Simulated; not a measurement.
The system is CuO.

```
CELL_PARAMETERS angstrom
2.30558 -1.72961 0.07281
2.31576 1.74354 0.04815
-0.70809 -0.03897 5.12907
ATOMIC_POSITIONS crystal
Cu 0.01425 0.47965 0.06043
Cu 0.47088 0.15407 0.47412
O 0.56927 0.29603 0.26394
O 0.44560 0.57025 0.70150
```

The cell isn't the ideal one: all atoms moved at random, sigma 0.25 Å a component, cell strained at random, sigma 0.03.

* Program: an electronic-structure code
* Task: relaxation of cell and atoms
* Functional: PBE
* Potentials or basis: built-in PAW
* Cutoff: 420 eV (not typed: the program's choice for these potentials)
* k mesh: 10 × 10 × 5
* Occupations: fermi-dirac, width 0.05 eV
* Spin: no spin polarisation

At the start: volume 10.33 Å³/atom.

Problem. Where does the relaxation end?

Solution. It ends after 26 steps and the volume is 11.20 Å³/atom (+8.5 %); space group P4_2/mmc (No. 131, to 0.05 Å).

The path:
```tsv
step	energy change (eV)	largest force (eV/Å)	volume (Å³)
1	0.0000	42.0170	41.31
2	-6.2033	14.2779	44.12
3	-7.9781	6.7639	44.64
4	-8.9480	2.2442	45.01
5	-9.1548	0.4174	45.80
6	-9.1831	0.3699	43.84
7	-9.1961	0.1591	45.33
8	-9.2128	0.2055	45.29
9	-9.3034	0.7991	45.43
10	-9.4019	1.3499	45.46
11	-9.5429	1.5268	44.38
12	-9.7010	0.0425	43.97
13	-9.7032	0.0020	43.92
14	-9.7035	0.0018	43.94
15	-9.7415	0.0015	43.94
16	-9.7582	0.0058	44.11
17	-9.7607	0.0023	44.59
18	-9.7605	0.0003	44.65
19	-9.7704	0.0010	44.65
20	-9.7729	0.0007	44.76
21	-9.7730	0.0007	44.79
22	-9.7745	0.0007	44.79
23	-9.7748	0.0002	44.80
24	-9.7749	0.0002	44.80
25	-9.7749	0.0002	44.81
26	-9.7750	0.0002	44.81
```

Final structure:
```yaml
crystal:
  lattice:
    - [2.08349, -2.08201, 0.16356]
    - [2.08042, 2.08487, 0.16637]
    - [-0.40616, -0.00435, 5.13249]
  atoms:
    - { symbol: Cu, position: [0.00000, 0.49999, 0.00000] }
    - { symbol: Cu, position: [0.49999, 0.00000, 0.50000] }
    - { symbol: O, position: [0.49995, 0.50000, 0.25000] }
    - { symbol: O, position: [0.50006, 0.50001, 0.75000] }
```

Caveat: the plane-wave basis is chosen anew once the cell has moved, so the energies of steps on either side of that aren't comparable; the pressure holds a Pulay correction of +0.6 GPa for the finite cutoff; the run has no spin polarisation.

Timing: a run of the PBE cell relaxation behind this (4 atoms in its input) took 7.4 min of wall time on 2 threads of Arm Neoverse V2, with a peak memory of 0.52 GiB. Command: `dft run input.yaml --threads 2 --pin off --max-ram 5632MiB --backend cpu --events-out ev --progress --plain --runs-dir out`. The host was shared, and the program was a development build.
